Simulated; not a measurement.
Crystal: YbP.

```
Yb P
1.0
     0.00000    2.77575    2.77575
     2.77575    0.00000    2.77575
     2.77575    2.77575    0.00000
Yb P
1 1
Direct
  0.50000 0.50000 0.50000
  0.00000 0.00000 0.00000
```

Base run:

* Program: an electronic-structure code
* Functional: PBEsol
* Potentials or basis: built-in PAW
* Cutoff: 420 eV (not typed: the program's choice for these potentials)
* k mesh: 8 × 8 × 8
* Occupations: fermi-dirac, width 0.05 eV
* Spin: collinear spin, ferromagnetic start
* Starting moments: [1.0, 0.0] μB
* Hubbard terms: Yb f U = 3 eV

Its results: band gap on the k mesh none (metal or under the smearing width); pressure 0.3 GPa; net moment 0.00 μB per cell.

Question: The run is repeated on the same cell with these changes: hubbard terms from Yb f U = 3 eV to Yb f U = 8 eV. What comes out?

Answer: Band gap on the k mesh none (metal or under the smearing width); pressure 3.2 GPa; net moment 0.00 μB per cell.

Caveats: the magnetic or orbital state may not be the lowest; spin-orbit coupling is left out, which moves the levels of the heavy elements; the PAW data sets come from PBE, with cores solved anew for the run's functional, which leaves a small shift of forces and pressure.

Of two timed runs behind this (inputs of 2 atoms), the shorter took 32 s of wall time and the longer 37 s, on 2 threads of Arm Neoverse V1. Launch command: `dft run input.yaml --threads 2 --pin off --max-ram 5632MiB --backend cpu --events-out ev --progress --plain --runs-dir out`. The hosts were shared with other jobs. The program was a development build.
